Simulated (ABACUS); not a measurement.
Wanted: the native input for an ABACUS 3.10.1 run.

```
Task                                          : single point
Functional                                    : TASK
Potentials or basis                           : SG15 ONCV 1.2 PBE
Cutoff                                        : 939 eV
Density cutoff                                : 3755 eV
Basis                                         : plane waves
k mesh                                        : 5 × 5 × 5
Occupations                                   : fermi-dirac, width 0.05 eV
Spin                                          : no spin polarisation
Radial cutoff of the potentials (pseudo_rcut) : 10 bohr
SCF threshold on the density                  : 1e-08
Max SCF steps                                 : 100
Eigensolver                                   : dav
Mixing                                        : broyden
Mixing share                                  : 0.7
Symmetry key                                  : 1
Bands                                         : 18
```

AlP:

```xyz
2
Lattice="0.0000 2.7255 2.7255 2.7255 0.0000 2.7255 2.7255 2.7255 0.0000" Properties=species:S:1:pos:R:3 pbc="T T T"
P     4.0882    4.0882    4.0882
Al    0.0000    0.0000    0.0000
```

The input as run:

INPUT

```
INPUT_PARAMETERS
suffix              AlP
calculation         scf
basis_type          pw
pseudo_dir          ./
symmetry            1
dft_functional      MGGA_X_TASK+LDA_C_PW
ecutwfc             69
pseudo_rcut         10
nspin               1
nbands              18
ks_solver           dav
smearing_method     fd
smearing_sigma      0.00367493
scf_thr             1e-08
scf_nmax            100
mixing_type         broyden
mixing_beta         0.7
cal_force           1
cal_stress          1
mixing_tau          1
out_chg             1
out_pot             2
out_elf             1
```

STRU

```
ATOMIC_SPECIES
P 30.9738 P_ONCV_PBE-1.2.upf
Al 26.9815 Al_ONCV_PBE-1.2.upf

LATTICE_CONSTANT
1.8897261246

LATTICE_VECTORS
0.0000000000 2.7255000000 2.7255000000
2.7255000000 0.0000000000 2.7255000000
2.7255000000 2.7255000000 0.0000000000

ATOMIC_POSITIONS
Direct

P
0.0
1
0.7500000000 0.7500000000 0.7500000000 1 1 1

Al
0.0
1
0.0000000000 0.0000000000 0.0000000000 1 1 1
```

KPT

```
K_POINTS
0
Gamma
5 5 5 0 0 0
```

Potentials or basis: SG15 ONCV 1.2 PBE, plane waves.

Launch:

```console
$ OMP_NUM_THREADS=1 mpirun -np 4 abacus > log
```

It gave:

The pressure is 11.5 GPa and the band gap on the k mesh is 3.08 eV, indirect (least direct gap 5.27 eV).

Caveat: the potentials were made for another functional, which shifts forces and pressure; an odd mesh through Γ misses points on the zone boundary, where band edges often lie.

Run time: 7.5 s on 4 MPI ranks on AMD EPYC 9R45 96-Core Processor (Zen 5), with other jobs on the host, peak memory 0.24 GiB a rank.
